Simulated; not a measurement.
**Zn3As2O6: a single-point run**

Aim: the field gradients at the nuclei of Zn3As2O6, from a sound single-point run.

Computed with an electronic-structure code (DFT, PBE, plane-wave PAW, default files, scalar-relativistic, unless a step's input says otherwise).

**1. Starting point**

It takes space group Pbam (No. 55, orthorhombic). The conventional cell has a = 6.137 Å, b = 14.388 Å, c = 7.830 Å, α = 90.00°, β = 90.00°, γ = 90.00°. Around Zn (site symmetry 2) lie 4 O at 1.94 to 1.98 Å. Zn (site symmetry 1) has 4 O at 1.95 to 1.98 Å as nearest neighbours. As (site symmetry m) has 3 O at 1.77 to 1.78 Å as nearest neighbours. Around As (site symmetry m) lie 3 O at 1.78 Å. Around O (site symmetry 1) lie 1 As at 1.78 Å and 2 Zn at 1.94 to 1.96 Å. Around O (site symmetry 1) lie 1 As at 1.78 Å and 2 Zn at 1.95 to 1.96 Å. Around O (site symmetry m) lie 1 As at 1.78 Å and 2 Zn at 1.98 Å. O (site symmetry m) has 1 As at 1.77 Å and 2 Zn at 1.98 Å as nearest neighbours.

Coordinates:

```cif
data_structure
_symmetry_space_group_name_H-M 'P 1'
_symmetry_Int_Tables_number 1
_cell_length_a 6.1368
_cell_length_b 14.3884
_cell_length_c 7.8300
_cell_angle_alpha 90.000
_cell_angle_beta 90.000
_cell_angle_gamma 90.000
_cell_volume 691.38
loop_
_atom_site_label
_atom_site_type_symbol
_atom_site_fract_x
_atom_site_fract_y
_atom_site_fract_z
_atom_site_occupancy
Zn1 Zn 0.00000 0.50000 0.68539 1
Zn2 Zn 0.50000 0.00000 0.31461 1
Zn3 Zn 0.00000 0.50000 0.31461 1
Zn4 Zn 0.50000 0.00000 0.68539 1
Zn5 Zn 0.43638 0.22196 0.21482 1
Zn6 Zn 0.93638 0.27804 0.78518 1
Zn7 Zn 0.56362 0.77804 0.21482 1
Zn8 Zn 0.06362 0.72196 0.78518 1
Zn9 Zn 0.93638 0.27804 0.21482 1
Zn10 Zn 0.43638 0.22196 0.78518 1
Zn11 Zn 0.06362 0.72196 0.21482 1
Zn12 Zn 0.56362 0.77804 0.78518 1
As1 As 0.08836 0.12571 0.50000 1
As2 As 0.58836 0.37429 0.50000 1
As3 As 0.91164 0.87429 0.50000 1
As4 As 0.41164 0.62571 0.50000 1
As5 As 0.77582 0.09738 0.00000 1
As6 As 0.27582 0.40262 0.00000 1
As7 As 0.22418 0.90262 0.00000 1
As8 As 0.72418 0.59738 0.00000 1
O1 O 0.41156 0.89602 0.82623 1
O2 O 0.91156 0.60398 0.17377 1
O3 O 0.58844 0.10398 0.82623 1
O4 O 0.08844 0.39602 0.17377 1
O5 O 0.58844 0.10398 0.17377 1
O6 O 0.08844 0.39602 0.82623 1
O7 O 0.41156 0.89602 0.17377 1
O8 O 0.91156 0.60398 0.82623 1
O9 O 0.34455 0.69970 0.67494 1
O10 O 0.84455 0.80030 0.32506 1
O11 O 0.65545 0.30030 0.67494 1
O12 O 0.15545 0.19970 0.32506 1
O13 O 0.65545 0.30030 0.32506 1
O14 O 0.15545 0.19970 0.67494 1
O15 O 0.34455 0.69970 0.32506 1
O16 O 0.84455 0.80030 0.67494 1
O17 O 0.83855 0.21822 0.00000 1
O18 O 0.33855 0.28178 0.00000 1
O19 O 0.16145 0.78178 0.00000 1
O20 O 0.66145 0.71822 0.00000 1
O21 O 0.66714 0.93960 0.50000 1
O22 O 0.16714 0.56040 0.50000 1
O23 O 0.33286 0.06040 0.50000 1
O24 O 0.83286 0.43960 0.50000 1
```

**2. Input and run**

Input file input.yaml:

```yaml
crystal:
  lattice:
    - [6.13676814, 0.0, 0.0]
    - [0.0, 14.38836457, 0.0]
    - [0.0, 0.0, 7.83003351]
  atoms:
    - { symbol: Zn, position: [0.0, 0.5, 0.68539374] }
    - { symbol: Zn, position: [0.5, 0.0, 0.31460626] }
    - { symbol: Zn, position: [0.0, 0.5, 0.31460626] }
    - { symbol: Zn, position: [0.5, 0.0, 0.68539374] }
    - { symbol: Zn, position: [0.43637771, 0.22196345, 0.21481802] }
    - { symbol: Zn, position: [0.93637771, 0.27803655, 0.78518198] }
    - { symbol: Zn, position: [0.56362229, 0.77803655, 0.21481802] }
    - { symbol: Zn, position: [0.06362229, 0.72196345, 0.78518198] }
    - { symbol: Zn, position: [0.93637771, 0.27803655, 0.21481802] }
    - { symbol: Zn, position: [0.43637771, 0.22196345, 0.78518198] }
    - { symbol: Zn, position: [0.06362229, 0.72196345, 0.21481802] }
    - { symbol: Zn, position: [0.56362229, 0.77803655, 0.78518198] }
    - { symbol: As, position: [0.08835754, 0.12570988, 0.5] }
    - { symbol: As, position: [0.58835754, 0.37429012, 0.5] }
    - { symbol: As, position: [0.91164246, 0.87429012, 0.5] }
    - { symbol: As, position: [0.41164246, 0.62570988, 0.5] }
    - { symbol: As, position: [0.77582239, 0.09738276, 0.0] }
    - { symbol: As, position: [0.27582239, 0.40261724, 0.0] }
    - { symbol: As, position: [0.22417761, 0.90261724, 0.0] }
    - { symbol: As, position: [0.72417761, 0.59738276, 0.0] }
    - { symbol: O, position: [0.41155543, 0.89601833, 0.82623019] }
    - { symbol: O, position: [0.91155543, 0.60398167, 0.17376981] }
    - { symbol: O, position: [0.58844457, 0.10398167, 0.82623019] }
    - { symbol: O, position: [0.08844457, 0.39601833, 0.17376981] }
    - { symbol: O, position: [0.58844457, 0.10398167, 0.17376981] }
    - { symbol: O, position: [0.08844457, 0.39601833, 0.82623019] }
    - { symbol: O, position: [0.41155543, 0.89601833, 0.17376981] }
    - { symbol: O, position: [0.91155543, 0.60398167, 0.82623019] }
    - { symbol: O, position: [0.34455375, 0.69970277, 0.67494433] }
    - { symbol: O, position: [0.84455375, 0.80029723, 0.32505567] }
    - { symbol: O, position: [0.65544625, 0.30029723, 0.67494433] }
    - { symbol: O, position: [0.15544625, 0.19970277, 0.32505567] }
    - { symbol: O, position: [0.65544625, 0.30029723, 0.32505567] }
    - { symbol: O, position: [0.15544625, 0.19970277, 0.67494433] }
    - { symbol: O, position: [0.34455375, 0.69970277, 0.32505567] }
    - { symbol: O, position: [0.84455375, 0.80029723, 0.67494433] }
    - { symbol: O, position: [0.83854978, 0.21821717, 0.0] }
    - { symbol: O, position: [0.33854978, 0.28178283, 0.0] }
    - { symbol: O, position: [0.16145022, 0.78178283, 0.0] }
    - { symbol: O, position: [0.66145022, 0.71821717, 0.0] }
    - { symbol: O, position: [0.66714008, 0.93960398, 0.5] }
    - { symbol: O, position: [0.16714008, 0.56039602, 0.5] }
    - { symbol: O, position: [0.33285992, 0.06039602, 0.5] }
    - { symbol: O, position: [0.83285992, 0.43960398, 0.5] }
kpoints:
  mp_grid: { grid: [4, 2, 3] }
scf:
  occupations: { method: methfessel_paxton, width: 2.0 }
  max_iter: 80
hamiltonian:
  xc: pbe
  pseudopotentials: { kind: paw }
output:
  forces: true
  stress: true
  populations: true
  efg:
    quadrupole_moments_barn: { Zn: 0.122, As: 0.311, O: -0.02558 }
    contact_densities: true
```

Run with:

```console
$ dft run input.yaml --threads 1 --pin off --max-ram 3072MiB --backend cpu --events-out ev --progress --plain --runs-dir out
```

What happens when this is run?

This run ends as converged. Convergence says nothing about whether the input makes sense.

The suspect setting: scf.occupations.method is methfessel_paxton; scf.occupations.width is 2.0. Occupations are smeared over electronvolts, wider than many features of the bands.

The test: set scf.occupations.method to fermi_dirac and scf.occupations.width to 0.02.

Of two timed runs behind this (inputs of 44 atoms), the shorter took 70 s of wall time and the longer 84 s, on one thread (processor not recorded). The program was a development build.
